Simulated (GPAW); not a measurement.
Set up this calculation in GPAW 26.7.0, as an ASE script.

- Task: relaxation of cell and atoms
- Functional: PBEsol
- Dispersion: D4
- Potentials or basis: PAW data sets generated in the run's folder for this functional
- Cutoff: 800 eV
- Basis: pw
- k mesh: 6 × 6 × 3
- Occupations: fermi-dirac, width 0.05 eV
- Spin: no spin polarisation
- Maxiter: 150
- Optimizer: FIRE
- Fmax: 0.01 eV/Å
- Max steps: 40

The structure of ZnO (zincite) lies in ZnO.cif:

```cif
data_ZnO
_cell_length_a 3.24930800
_cell_length_b 3.24930800
_cell_length_c 5.20570900
_cell_angle_alpha 90.00000000
_cell_angle_beta 90.00000000
_cell_angle_gamma 120.00000000
_space_group_name_H-M_alt 'P1'
_space_group_name_Hall 'P 1'
_space_group_IT_number 1
loop_
_space_group_symop_operation_xyz
'x,y,z'
loop_
_atom_site_label
_atom_site_type_symbol
_atom_site_symmetry_multiplicity
_atom_site_Wyckoff_symbol
_atom_site_fract_x
_atom_site_fract_y
_atom_site_fract_z
_atom_site_occupancy
Zn1 Zn 1 a 0.6666666667 0.3333333333 0.0000000000 1
Zn2 Zn 1 a 0.3333333333 0.6666666667 0.5000000000 1
O1 O 1 a 0.3333333333 0.6666666667 0.8790100000 1
O2 O 1 a 0.6666666667 0.3333333333 0.3790100000 1
```

One way to write it, as run:

run.py

```python
from ase.calculators.mixing import SumCalculator
from ase.filters import FrechetCellFilter
from ase.io import read, write
from ase.optimize import FIRE
from dftd4.ase import DFTD4
from gpaw import GPAW, PW, setup_paths

setup_paths.insert(0, '.')

atoms = read('ZnO.cif')

calc = GPAW(mode=PW(800),
            xc='PBEsol',
            kpts={'size': (6, 6, 3), 'gamma': True},
            occupations={'name': 'fermi-dirac', 'width': 0.05},
            nbands=31,
            convergence={'density': 1e-05, 'energy': 1e-05},
            maxiter=150,
            txt='gpaw.txt')
atoms.calc = SumCalculator([calc, DFTD4(method='pbesol')])
opt = FIRE(FrechetCellFilter(atoms), trajectory='relax.traj', logfile='-')
done = opt.run(fmax=0.01, steps=40)
calc.write('gs.gpw')
write('result.traj', atoms)
print('Converged:', done)
print('Cell:', atoms.cell.cellpar().round(4))
print('Volume:', round(atoms.get_volume(), 4))
print(atoms.get_scaled_positions().round(5))
```

Potentials or basis: PAW data sets generated in the run's folder for this functional, pw.

Run with:

```console
$ gpaw-setup -f PBEsol O Zn
$ OMP_NUM_THREADS=1 python run.py
```

It gave:

* Relaxed volume: 11.61 Å³/atom
* Relaxed cell: a = 3.218 Å, b = 3.218 Å, c = 5.178 Å, α = 90.00°, β = 90.00°, γ = 120.00°
* Space group after relaxing (to 0.05 Å): P6_3mc (No. 186)
* Energy gained by relaxing: 3.3 meV/atom
* Ionic steps: 28
* Pressure after relaxing: 0.0 GPa
* Largest force after relaxing: 0.006 eV/Å
* Band gap on the k mesh: 0.72 eV, direct
* Dispersion energy per atom: -0.139 eV

Caveat: the k mesh is coarse; the real-space grid changes only in steps as the cell moves.

It took 5.8 min on 1 thread of AMD EPYC 9R45 96-Core Processor (Zen 5), with other jobs on the host, peak memory 0.39 GiB.
